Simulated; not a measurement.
NbRu: frozen-core PAW against all-electron methods

```
Nb Ru
1.0
     3.11336    0.00000    0.00000
     0.00000    3.11336    0.00000
     0.00000    0.00000    3.49219
Nb Ru
1 1
Cartesian
  0.0000 0.0000 0.0000
  1.5567 1.5567 1.7461
```

Atoms are numbered in the order listed.

Structure from Materials Project entry mp-432 (possibly hypothetical), not relaxed further. The listed cell was then made from it by scaling, straining or moving an atom.

Spin polarisation is left out, and whether a magnetic state lies lower isn't shown here.

All numbers are computed: DFT, r2SCAN, PAW with the program's default frozen-core files, scalar-relativistic; DFT, r2SCAN, all-electron PAW with datasets made for the crystal, scalar-relativistic; DFT, r2SCAN, all-electron LAPW, scalar-relativistic.

For PAW: a Γ-centred 13×13×12 k mesh, Fermi–Dirac smearing of 0.03 eV, cutoff 500 eV, no spin polarisation; the PAW files were made with PBE, and the program remakes their frozen cores for this functional. The crystal-made all-electron datasets (AE datasets) take a cutoff of 260 eV at this cell. LAPW targets a basis error of 0.25 meV/atom. The runs share mesh, smearing and spin set-up. Plane-wave (PAW) pressures include the program's estimate of the Pulay term.

Stress and pressure are positive in compression.

The change that made this cell: volume scaled by 1.06.

Spin–orbit coupling is left out, which moves gradients at and beside heavy atoms by some per cent and at worst by a factor of two.

In a metal, gradients converge slowly with the k mesh: the values move by tens of per cent from one mesh to another, at times in sign, so only the comparison on one mesh counts.

| quantity | PAW | AE datasets | LAPW |
| --- | --- | --- | --- |
| pressure (GPa) | -15.10 | -15.12 | -15.11 |
| stress xx (GPa) | -14.85 | -14.86 | -14.85 |
| stress zz (GPa) | -15.61 | -15.64 | -15.63 |
| field gradient Vzz at Ru2 (10²¹ V/m²) | ? | ? | – |

Problem. Give the missing entry: row "field gradient Vzz at Ru2 (10²¹ V/m²)", column "AE datasets".

Solution. 2.50.

Problem. What belongs in the row "field gradient Vzz at Ru2 (10²¹ V/m²)", column "PAW"?

Solution. 2.26.

Run times: 3 timed runs behind this (inputs of 2 atoms) needed 18 to 95 s of wall time each, on one thread of Arm Neoverse V1. Launch command: `dft run input.yaml --threads 1 --pin off --max-ram 2048MiB --backend cpu --events-out ev --progress --plain --runs-dir out`. The hosts were shared, so the times are rough. The program was a development build.
